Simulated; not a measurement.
TlCl: a film clamped to a substrate

All numbers below come from an electronic-structure code, DFT r2SCAN, scalar-relativistic, plane waves, PAW. Settings: plane waves to 500 eV, k-mesh 8×8×8 (Γ-centred), Gaussian smearing 0.05 eV. Spin–orbit coupling is left out, which can shift energies with elements as heavy as these. No spin polarisation. Energies are free energies at this smearing, counted from the undisturbed cell; pressure is positive in compression.

Zero of the scan (as given, not relaxed at this level; it stands at 0.1 GPa):

```
CELL_PARAMETERS angstrom
3.83400 0.00000 0.00000
0.00000 3.83400 0.00000
0.00000 0.00000 3.83400
ATOMIC_POSITIONS crystal
Tl 0.00000 0.00000 0.00000
Cl 0.50000 0.50000 0.50000
```

The cell (2 atoms, V0 = 56.36 Å³) is strained by p along both x and y and by q along z, fractional coordinates fixed. τp = (1/V0) ∂E/∂p = (σxx + σyy)(1 + p)(1 + q) and τq = (1/V0) ∂E/∂q = σzz(1 + p)², with tension positive.

```
     p q  ΔE (meV/atom)  τp (GPa)  τq (GPa)
 0.000   0.000           0.00     -0.20     -0.10
-0.050   0.000          35.07     -8.28     -2.61
 0.050   0.000          24.19      5.35      1.30
 0.000  -0.050          12.25     -2.34     -2.80
 0.000   0.050           8.92      1.46      2.06
```

Question: Get the second derivatives of the energy density.

Answer: Central differences give A = ∂τp/∂p = 136 GPa (C11 + C22 + 2 C12), C = ∂τq/∂q = 49 GPa (C33) and the cross term B = ∂τq/∂p = 39 GPa (C13 + C23); ∂τp/∂q = 38 GPa must equal B, and any difference shows higher-order terms. Steps this large leave an error of some per cent of A or C in all of these, which can swamp a small B. The ions are clamped. In a cubic crystal C11 = C = 49, C12 = B/2 = 19.6 GPa and A should be 2(C11 + C12) = 136 GPa; the bulk modulus is (C11 + 2 C12)/3 = 29.3 GPa.

Question: A film of this crystal grows with z along the normal on a substrate that imposes p. How does its thickness respond, and what does the misfit cost?

Answer: Count p and q from the stress-free cell. A free surface needs τq = 0, so q = −(B/C) p = -0.81 p. The energy density left is (A − B²/C) p²/2 = M p², with the biaxial modulus M = 52 GPa; a misfit of 1 % costs 0.92 meV/atom, against 1.20 meV/atom if the thickness were held.

Run times: 14 of the runs behind this (r2SCAN single point; inputs of 2 atoms) needed 4.3 to 9.3 s of wall time each (median 8.6 s), on one thread (processor not recorded). Launch command: `dft run input.yaml --threads 1 --pin off --max-ram 1228MiB --backend cpu --events-out ev --progress --plain --runs-dir out`. The program was a development build.
